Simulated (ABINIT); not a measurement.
# TiB2 (P6/mmm) in ABINIT: notebook

Aim: see how the results for TiB2 move with the level of theory and the settings. Levels: RPBE+D3(BJ), LDA, HCTH407. Tasks: equation of state, band structure.

All numbers are computed with ABINIT 10.8.3 (patched build); they aren't measurements. Logs are shortened: lines on timing, memory, paths and dates and some standing lists are left out, and cuts for length are marked. The log counts tension as positive stress, the text compression.

**1. The structure**

The structure is hexagonal, space group P6/mmm (No. 191). The conventional cell has a = 3.029 Å, b = 3.029 Å, c = 3.228 Å, α = 90.00°, β = 90.00°, γ = 120.00°. Ti (site symmetry 6/mmm) is surrounded by 12 B at 2.38 Å. B (site symmetry -6m2) has 3 B at 1.75 Å as nearest neighbours.

**2. Equation of state, RPBE+D3(BJ)**

Input file run.py:

```python
import json, os
import numpy as np
from ase.eos import EquationOfState
from ase.units import GPa
from ase.calculators.mixing import SumCalculator
from dftd3.ase import DFTD3
from ase.calculators.abinit import Abinit, AbinitProfile
from ase import Atoms

atoms = Atoms(['Ti', 'B', 'B'],
              cell=[[3.0292, 0.0, 0.0], [-1.5146, 2.6233641531, 0.0], [0.0, 0.0, 3.2284]],
              scaled_positions=[[0.0, 0.0, 0.0], [0.6666666667, 0.3333333333, 0.5], [0.3333333333, 0.6666666667, 0.5]],
              pbc=True)

profile = AbinitProfile(command='abinit', pp_paths=[os.path.abspath('pseudos')])
params = dict(
    pps='pawxml', xc='PBE',
    ecut=408.1708,
    pawecutdg=816.3416,
    pawovlp=30,
    kptopt=1,
    ngkpt=[10, 10, 8],
    nshiftk=1,
    shiftk=[0.0, 0.0, 0.0],
    ixc=15,
    nband=13,
    occopt=3,
    tsmear=0.05,
    nstep=100,
    tolvrs=1e-09,
    prtwf=0,
    prtden=0,
)

cell0 = atoms.cell.copy()
volumes, energies = [], []
for i, x in enumerate([0.94, 0.96, 0.98, 1.0, 1.02, 1.04, 1.06]):
    atoms.set_cell(cell0 * x ** (1 / 3), scale_atoms=True)
    atoms.calc = SumCalculator([Abinit(profile=profile, directory=f'v{i}', **params), DFTD3(method='rpbe', damping='d3bj')])
    volumes.append(atoms.get_volume() / len(atoms))
    dft, disp = atoms.calc.mixer.calcs
    energies.append((dft.get_property('free_energy', atoms) + disp.get_property('energy', atoms)) / len(atoms))
    print(f'{x:5.2f} {volumes[-1]:10.5f} A^3/atom {energies[-1]:14.6f} eV/atom', flush=True)
    json.dump(dict(volumes=volumes, energies=energies), open('results.json', 'w'))
v0, e0, b0 = EquationOfState(volumes, energies, eos='murnaghan').fit()
print(f'V0 {v0:.4f} A^3/atom  E0 {e0:.6f} eV/atom  B0 {b0 / GPa:.2f} GPa')
```

Potentials or basis: JTH PAW PBE v2.0.

Command:

```console
$ python run.py
```

Log:

```text
0.94    8.03860 A^3/atom    -586.407002 eV/atom
 0.96    8.20963 A^3/atom    -586.382933 eV/atom
 0.98    8.38067 A^3/atom    -586.353633 eV/atom
 1.00    8.55170 A^3/atom    -586.319600 eV/atom
 1.02    8.72274 A^3/atom    -586.281286 eV/atom
 1.04    8.89377 A^3/atom    -586.239243 eV/atom
 1.06    9.06481 A^3/atom    -586.193755 eV/atom
V0 7.5273 A^3/atom  E0 -586.440571 eV/atom  B0 348.37 GPa
```

abinit.in:

```text
ecut 408.1708 eV
ixc 15
kptopt 1
natom 3
nband 13
ngkpt
10 10 8
nshiftk 1
nsppol 1
nstep 100
occopt 3
pawecutdg 816.3416 eV
pawovlp 30
prtden 0
prtwf 0
shiftk
0.0 0.0 0.0
tolvrs 1e-09
tsmear 0.05 eV
#Definition of the unit cell
acell
1.00000000000000 1.00000000000000 1.00000000000000 Angstrom
rprim
3.08861116168138 0.00000000000000 0.00000000000000
-1.54430558084069 2.67481572838356 0.00000000000000
0.00000000000000 0.00000000000000 3.29171803590788
chkprim 0 # Allow non-primitive cells
#Definition of the atom types
ntypat 2
znucl 5 22
#Enumerate different atomic species
typat
 2 1 1
pseudos "./pseudos/B.GGA_PBE-JTH.xml,
./pseudos/Ti.GGA_PBE-JTH.xml"
#Definition of the atoms
xcart
0.00000000000000 0.00000000000000 0.00000000000000
2.91831460268225 1.68488972107349 3.11022278567187
-0.00000000029183 3.36977944265245 3.11022278567187
chkexit 1 # abinit.exit file in the running directory terminates after the current SCF
```

abinit.abo:

```text
.Version 10.8.3 of ABINIT
 Symmetries : space group P6/m m m (#191); Bravais hP (primitive hexag.)
================================================================================
 Values of the parameters that define the memory need of the present run
     intxc =       0    ionmov =       0      iscf =      17    lmnmax =      18
     lnmax =       6     mgfft =      24  mpssoang =       3    mqgrid =    3001
     natom =       3  nloc_mem =       2    nspden =       1   nspinor =       1
    nsppol =       1      nsym =      24    n1xccc =       1    ntypat =       2
    occopt =       3   xclevel =       2
       mpw =         521          nfft =       13824          nkpt =          70
 PAW method is used; the additional fine FFT grid is defined by:
   mgfftf=        32    nfftf =     28800
================================================================================
================================================================================

--------------------------------------------------------------------------------
------------- Echo of variables that govern the present computation ------------
--------------------------------------------------------------------------------
 -outvars: echo values of preprocessed input variables --------
            acell      1.8897261259E+00  1.8897261259E+00  1.8897261259E+00 Bohr
              amu      1.08110000E+01  4.78800000E+01
          chkexit           1
          chkprim           0
             ecut      1.50000002E+01 Hartree
                       outvar_i_n : Printing only first  50 k-points.
              ixc          15
                       outvar_i_n : Printing only first  50 k-points.
         kptrlatt       10    0    0      0   10    0      0    0    8
          kptrlen      4.97635646E+01
            natom           3
            nband          13
            ngfft          24      24      24
          ngfftdg          30      30      32
             nkpt          70
            nstep         100
             nsym          24
           ntypat           2
                       prtocc : prtvol=0, do not print more k-points.
           occopt           3
        pawecutdg      3.00000005E+01 Hartree
[... 196 lines left out ...]
kinetic             :  1.12459992899617E+01
hartree             :  1.18744491087732E+01
xc                  : -5.57152734666500E+00
Ewald energy        : -5.03218229183408E+01
psp_core            :  3.32364468581874E+00
local_psp           : -3.52528405537884E+01
PAW spherical_terms :  2.82937187560726E-01
internal            : -6.44191605466798E+01
'-kT*entropy'       : -2.40149684733607E-04
total_energy        : -6.44194006963646E+01
total_energy_eV     : -1.75294119408339E+03
...

--- !EnergyTermsDC
iteration_state     : {dtset: 1, }
comment             : '"Double-counting" decomposition of free energy'
band_energy         : -7.22341129034739E+00
Ewald energy        : -5.03218229183408E+01
psp_core            :  3.32364468581874E+00
xc_dc               : -1.09154646645993E+01
PAW spherical_terms :  7.17889238376872E-01
internal            : -6.44191649490919E+01
'-kT*entropy'       : -2.40149684733607E-04
total_energy_dc     : -6.44194050987766E+01
total_energy_dc_eV  : -1.75294131387913E+03
...

--- !EnergyTermsWithPAWCore
iteration_state     : {dtset: 1, }
comment             : 'Components of total free energy, including PAW core contributions'
Total energy        : -9.03862495014066E+02
Total energy DC     : -9.03862499416478E+02
Total energy (eV)   : -2.45953514650838E+04
Total energy DC (eV): -2.45953515848796E+04
...

 Cartesian components of stress tensor (hartree/bohr^3)
  sigma(1 1)=  3.17834937E-04  sigma(3 2)=  0.00000000E+00
  sigma(2 2)=  3.17834938E-04  sigma(3 1)=  0.00000000E+00
  sigma(3 3)=  2.41013278E-04  sigma(2 1)=  0.00000000E+00

-Cartesian components of stress tensor (GPa)         [Pressure= -8.5976E+00 GPa]
- sigma(1 1)=  9.35102669E+00  sigma(3 2)=  0.00000000E+00
- sigma(2 2)=  9.35102671E+00  sigma(3 1)=  0.00000000E+00
- sigma(3 3)=  7.09085545E+00  sigma(2 1)=  0.00000000E+00

== END DATASET(S) ==============================================================
================================================================================

 -outvars: echo values of variables after computation  --------
            acell      1.8897261259E+00  1.8897261259E+00  1.8897261259E+00 Bohr
           etotal     -6.4419405099E+01
            fcart      7.6889277714E-30  4.4392045187E-30 -0.0000000000E+00
                      -1.5377855543E-29 -8.8784090374E-30 -0.0000000000E+00
                       7.6889277714E-30  4.4392045187E-30 -0.0000000000E+00
            rprim      3.0886111617E+00  0.0000000000E+00  0.0000000000E+00
                      -1.5443055808E+00  2.6748157284E+00  0.0000000000E+00
                       0.0000000000E+00  0.0000000000E+00  3.2917180359E+00
           strten      3.1783493716E-04  3.1783493778E-04  2.4101327812E-04
                       0.0000000000E+00  0.0000000000E+00  0.0000000000E+00
           xangst      0.0000000000E+00  0.0000000000E+00  0.0000000000E+00
                       1.5443055808E+00  8.9160524279E-01  1.6458590180E+00
                      -1.7983805547E-17  1.7832104856E+00  1.6458590180E+00
             xred      0.0000000000E+00  0.0000000000E+00  0.0000000000E+00
                       6.6666666667E-01  3.3333333333E-01  5.0000000000E-01
                       3.3333333333E-01  6.6666666667E-01  5.0000000000E-01
 Calculation completed.
```

Wall time 1.9 min (1 thread of Intel Xeon Platinum 8488C (Sapphire Rapids), shared host); peak memory 0.11 GiB.

Results:

```yaml
Equilibrium_volume: "7.52 Å³/atom (rough: see the caveat)"
Bulk_modulus_at_fixed_shape_and_positions: 337 GPa (rough)
```

Energy against volume, from the lowest point:
```tsv
volume (Å³/atom)	energy (meV/atom)
8.039	0.00
8.210	24.07
8.381	53.37
8.552	87.40
8.723	125.72
8.894	167.76
9.065	213.25
```

Caveat: pressures at fixed basis lie under the slope of the energies; the minimum lies near or beyond the end of the volumes run; the log and the count of SCF iterations are those of the last ABINIT call alone; the cell was scaled at fixed shape and fractional positions, which overstates the stiffness of a crystal with free parameters, most of all of layers and chains; the PAW data sets were made with another functional, which shifts forces and pressure a little; the atomic spheres overlap.

**3. Equation of state, LDA**

Input file run.abi:

```
ndtset 7
getwfk -1
scalecart1 3*0.9795861087
scalecart2 3*0.9864848297
scalecart3 3*0.9932883884
scalecart4 3*1.0000000000
scalecart5 3*1.0066227096
scalecart6 3*1.0131594038
scalecart7 3*1.0196128224

pp_dirpath "./"
pseudos "Ti.hgh, B.hgh"

acell 3.0292 3.0292 3.2284 Angstrom
rprim
     1.0000000000     0.0000000000     0.0000000000
    -0.5000000000     0.8660254038     0.0000000000
     0.0000000000     0.0000000000     1.0000000000
ntypat 2
znucl 22 5
natom 3
typat 1 2 2
xred
     0.0000000000     0.0000000000     0.0000000000
     0.6666666667     0.3333333333     0.5000000000
     0.3333333333     0.6666666667     0.5000000000

ecut 707.496042 eV

kptopt 1
ngkpt 10 10 8
nshiftk 1
shiftk 0.0 0.0 0.0

ixc 7

nband 9
occopt 3
tsmear 0.05 eV

nstep 100
tolvrs 1.0e-10

iomode 3
prtwf 1
prtden 0
prteig 0
prtebands 0
enunit 1
```

Potentials or basis: HGH LDA.

Command:

```console
$ abinit run.abi > log 2>&1
```

Run time: 77 s. Hardware: 1 thread of Intel Xeon Platinum 8488C (Sapphire Rapids), shared host; peak memory 0.09 GiB.

It converged, with:

| Quantity | Value |
| --- | --- |
| Equilibrium volume | 8.08 Å³/atom (rough: see the caveat) |
| Bulk modulus at fixed shape and positions | 244 GPa (rough) |

Energy against volume, from the lowest point:
```csv
volume (Å³/atom),energy (meV/atom)
8.039,0.00
8.210,1.52
8.381,8.41
8.552,19.85
8.723,36.70
8.894,57.06
9.065,82.03
```

Caveat: the cutoff is too short for stress, so the log's stress isn't used; pressures at fixed basis lie under the slope of the energies; the fit is doubtful: noisy points or a state that changes with volume; the cell was scaled at fixed shape and fractional positions, which overstates the stiffness of a crystal with free parameters, most of all of layers and chains; HGH potentials are hard and often keep d shells in the core, so these values are rough.

**4. Band structure, HCTH407**

Input file run.abi:

```
ndtset 2

pp_dirpath "./"
pseudos "Ti.GGA_PBE-JTH.xml, B.GGA_PBE-JTH.xml"

acell 3.0292 3.0292 3.2284 Angstrom
rprim
     1.0000000000     0.0000000000     0.0000000000
    -0.5000000000     0.8660254038     0.0000000000
     0.0000000000     0.0000000000     1.0000000000
ntypat 2
znucl 22 5
natom 3
typat 1 2 2
xred
     0.0000000000     0.0000000000     0.0000000000
     0.6666666667     0.3333333333     0.5000000000
     0.3333333333     0.6666666667     0.5000000000

ecut 15.0
pawecutdg 30.0

ixc 27

occopt 3
tsmear 0.05 eV

nstep 100

iomode 3
prtwf 0
prteig 0
prtebands 0
prtden1 1
prtvha1 1
prtvclmb1 1
prtpot1 1

kptopt1 1
ngkpt1 10 10 8
nshiftk1 1
shiftk1 0.0 0.0 0.0
nband1 13
tolvrs1 1.0e-9

iscf2 -2
getden2 1
nband2 19
nbdbuf2 4
tolwfr2 1.0e-11
kptopt2 -7
ndivsm2 6
prteig2 1
prtvol2 -3
kptbounds2
     0.0000000000     0.0000000000     0.0000000000
     0.5000000000     0.0000000000     0.0000000000
     0.3333333333     0.3333333333     0.0000000000
     0.0000000000     0.0000000000     0.0000000000
     0.0000000000     0.0000000000     0.5000000000
     0.5000000000     0.0000000000     0.5000000000
     0.3333333333     0.3333333333     0.5000000000
     0.0000000000     0.0000000000     0.5000000000
```

Potentials or basis: JTH PAW PBE v2.0.

Command:

```console
$ abinit run.abi > log 2>&1
```

It took 25 s on 1 thread of Intel Xeon Platinum 8488C (Sapphire Rapids), shared host; peak memory 0.11 GiB.

Results (log left out):

```yaml
Free_energy: -1759.6897 eV
Pressure: -7.3 GPa
Band_gap_on_the_k_mesh: none (metal or under the smearing width)
```

Stress tensor (GPa, compression positive):
```
 -5.75   0.00   0.00
  0.00  -5.75   0.00
  0.00   0.00 -10.42
```

Levels at the corners of the path, in eV from the Fermi level:
```csv
point,band 6,band 7,band 8,band 9,band 10,band 11,band 12,band 13
Γ,-2.45,-2.45,-2.24,-2.15,1.96,1.96,3.82,3.82
M,-9.24,-3.12,-3.11,-2.27,1.40,2.82,3.30,3.49
K,-8.30,-7.33,-1.76,-1.76,1.43,1.43,2.08,7.01
Γ,-2.45,-2.45,-2.24,-2.15,1.96,1.96,3.82,3.82
A,-7.62,-0.30,-0.30,-0.13,-0.13,0.50,0.50,1.69
L,-7.53,-4.51,-3.79,-3.17,2.54,3.00,4.53,4.70
H,-8.50,-5.69,-3.16,-3.16,2.57,4.30,4.30,4.55
A,-7.62,-0.30,-0.30,-0.13,-0.13,0.50,0.50,1.69
```

Caveat: the PAW data sets were made with another functional, which shifts forces and pressure a little; the atomic spheres overlap.
